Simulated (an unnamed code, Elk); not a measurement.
**Convergence of NbN**

```
Nb N
1.0
     2.94000    0.00000    0.00000
    -1.47000    2.54611    0.00000
     0.00000    0.00000    2.79000
Nb N
1 1
Direct
  0.00000 0.00000 0.50000
  0.66667 0.33333 0.00000
```

Atom numbers follow the list: Nb1, N2.

The geometry is COD entry 1539262, unchecked; take it as a test cell.

Sphere radii of the base run: Nb 2.25, N 1.56 bohr.

These are results of DFT, PBE, all-electron APW+lo, Dirac cores, scalar-relativistic bands in Elk 11.2.3 with local patches, not measurements.

Sampling and basis: a Γ-centred 11×11×10 k mesh, Fermi–Dirac smearing of 0.0272 eV, R·Kmax = 8 on the mean sphere radius, lmax = 10, no spin polarisation; the unnamed code's LAPW agrees with Elk's plain run of this crystal in finding no gap (where the two part, Elk's levels and gaps are left out). One setting is then changed at a time.

```tsv
k mesh	free energy less the base's (meV/atom)	Nb1 1s below the Fermi level (eV)	charge in the sphere of Nb1 (e)	loops	basis size at Γ
11×11×10 (base)	0.0	18796.76	38.358	18	213
3×3×2	?	18796.80	38.349	18	213
6×6×5	?	18796.84	38.357	18	213
8×8×8	-0.1	18796.81	38.355	18	213
15×15×14	-0.3	18796.79	38.357	18	213
```

What belongs in the row "6×6×5", column "free energy less the base's (meV/atom)"?

-2.3.

Give the missing entry: row "3×3×2", column "free energy less the base's (meV/atom)".

60.2.

Wall time of the runs with 2 atoms in the input: unnamed code, 85 s. They ran on one thread of Intel Xeon 6975P-C (Granite Rapids), where recorded. The times give a sense of scale. Some hosts were shared, so the times are rough. The unnamed code was a development build.
